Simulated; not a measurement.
Input and command of a calculation (plane waves; scalar-relativistic PAW potentials unless the input names others):

```yaml
crystal:
  lattice:
    - [0.0, 3.12267, 3.12267]
    - [2.76267, 0.36, 2.76267]
    - [3.12267, 3.12267, 0.0]
  atoms:
    - { symbol: Al, position: [0.2429289322, 0.2712132034, 0.2429289322] }
    - { symbol: Al, position: [0.7570710678, 0.7287867966, 0.7570710678] }
    - { symbol: Au, position: [0.0, 0.0, 0.0] }
basis:
  ecutwfc: 420
kpoints:
  mp_grid: { grid: [12, 12, 12] }
hamiltonian:
  xc: pbe
scf:
  occupations: { method: gaussian, width: 0.1 }
  max_iter: 3
output:
  forces: true
  eigenvalues: true
  stress: true
```

```bash
dft run input.yaml --threads 1 --pin off --max-ram 1331MiB --backend cpu --events-out ev --progress --plain --runs-dir out
```

Abridged log:
```
Pseudopotentials: kind: paw
Pseudopotential: Al, paw, valence charge 3, recommended cutoff 420 eV (normal)
Pseudopotential: Au, paw, valence charge 19, recommended cutoff 420 eV (normal)
Functional definition: PBE
Crystal: 3 atoms, lattice volume = 50.368 Å³
Basis set: ecut = 420 eV, 999 PW (Γ), exchange–correlation on 60×54×60 points (8 copies of the dense FFT grid, shifted against one another)
Bands: 17, of which v1, the nominal top of the filled ones, is band 13 counted from 1 (12 counted from 0)
Symmetry: 12 space group operations
Space group: R-3m (ITA 166), of the structure as read, at distance tolerance 3.7e-5 Å
k-points: 189 of 1728
Initial density: superposition of atomic densities (neutral atoms: chi_scale 0, normalization atom), corrected by the library's trained network
Initial wavefunctions: pseudopotential atomic-orbital guess
Functional: x = pbe(κ = 0.804, μ = 0.21951497), c = pbe(β = 0.06672455)
SCF iter   1: F=—  HF=-14223.821362 eV  |F-HF|=—  |Δ(HF+E_count)|=         —  Δρ=2.49e-3  dr2=1.62e-3  ethr=1.77e-3  ⟨swp⟩=4.1  Hψ=35590  notcnv=0
SCF iter   2: F=—  HF=-14223.821468 eV  |F-HF|=—  |Δ(HF+E_count)|=   1.05e-4  Δρ=1.25e-3  dr2=3.84e-4  ethr=6.47e-6  ⟨swp⟩=2.9  Hψ=17795  notcnv=0
SCF iter   3: F=—  HF=-14223.821630 eV  |F-HF|=—  |Δ(HF+E_count)|=   1.62e-4  Δρ=3.45e-4  dr2=6.29e-5  ethr=1.54e-6  ⟨swp⟩=2.2  Hψ=15811  notcnv=0
```

Q: Find the fault.

A: The fault is too few SCF iterations (scf.max_iter: not typed → 3, the first being the value of the sound run). Setting it back cures it. The log, from which this was withheld above, says: «Error: did not converge after 3 iterations: dr2 = 6.29e-5 (threshold 1.00e-7), under the density mixer `msr1`, which `scf.mixing.algorithm: auto` chose by the deck's other keys (type `scf.mixing.algorithm: msr1` to keep it); raise `scf.max_iter`, which need not help a stalled SCF, or adjust the mixing (`scf.mixing`) or, under a smearing, its width (`scf.occupations.width` …» The run stopped without converging. A reference run from the same start on usual settings converged with pressure 25.49 GPa, largest force 4.711 eV/Å, no gap on the mesh.

Cost: of two timed runs behind this (inputs of 3 atoms; 1 unconverged or failed), the shorter lasted 3.7 s of wall time and the longer 4.1 s, on one thread (processor not recorded). The program was a development build.
